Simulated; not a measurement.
**AlP: relaxation of cell and atoms with revPBE**

Crystal: AlP.

```
P Al
1.0
     0.00000    2.72550    2.72550
     2.72550    0.00000    2.72550
     2.72550    2.72550    0.00000
P Al
1 1
Direct
  0.75000 0.75000 0.75000
  0.00000 0.00000 0.00000
```

```yaml
Program: an electronic-structure code
Task: relaxation of cell and atoms
Functional: revPBE
Potentials_or_basis: all-electron LAPW, scalar-relativistic
Basis_error_allowed: 0.001 eV/atom
k_mesh: 8 × 8 × 8
Occupations: fermi-dirac, width 0.05 eV
Spin: no spin polarisation
```

The relaxed volume is 21.18 Å³/atom. The relaxed cell is a = 3.913 Å, b = 3.913 Å, c = 3.913 Å, α = 60.00°, β = 60.00°, γ = 60.00°, the space group after relaxing (to 0.05 Å) is F-43m (No. 216) and the energy gained by relaxing is 11.1 meV/atom. The ionic steps are 5. The pressure after relaxing is 0.0 GPa and the band gap on the k mesh is 1.72 eV.

The path:
| step | energy change (eV) | largest force (eV/Å) | volume (Å³) |
| --- | --- | --- | --- |
| 1 | 0.0000 | 0.0000 | 40.49 |
| 2 | -0.0206 | 0.0000 | 41.84 |
| 3 | -0.0223 | 0.0000 | 42.33 |
| 4 | -0.0223 | 0.0000 | 42.36 |
| 5 | -0.0223 | 0.0000 | 42.36 |

Final structure:
```cif
data_structure
_symmetry_space_group_name_H-M 'P 1'
_symmetry_Int_Tables_number 1
_cell_length_a 3.9130
_cell_length_b 3.9130
_cell_length_c 3.9130
_cell_angle_alpha 60.000
_cell_angle_beta 60.000
_cell_angle_gamma 60.000
_cell_volume 42.36
loop_
_atom_site_label
_atom_site_type_symbol
_atom_site_fract_x
_atom_site_fract_y
_atom_site_fract_z
_atom_site_occupancy
P1 P 0.75000 0.75000 0.75000 1
Al1 Al 0.00000 0.00000 0.00000 1
```

Run time: 36 s on 1 thread of Intel(R) Xeon(R) Processor @ 2.50GHz (Skylake/Cascade Lake) (shared host), peak memory 0.27 GiB.

A k mesh can miss the band edges. Zero-point motion and thermal expansion aren't in these numbers.
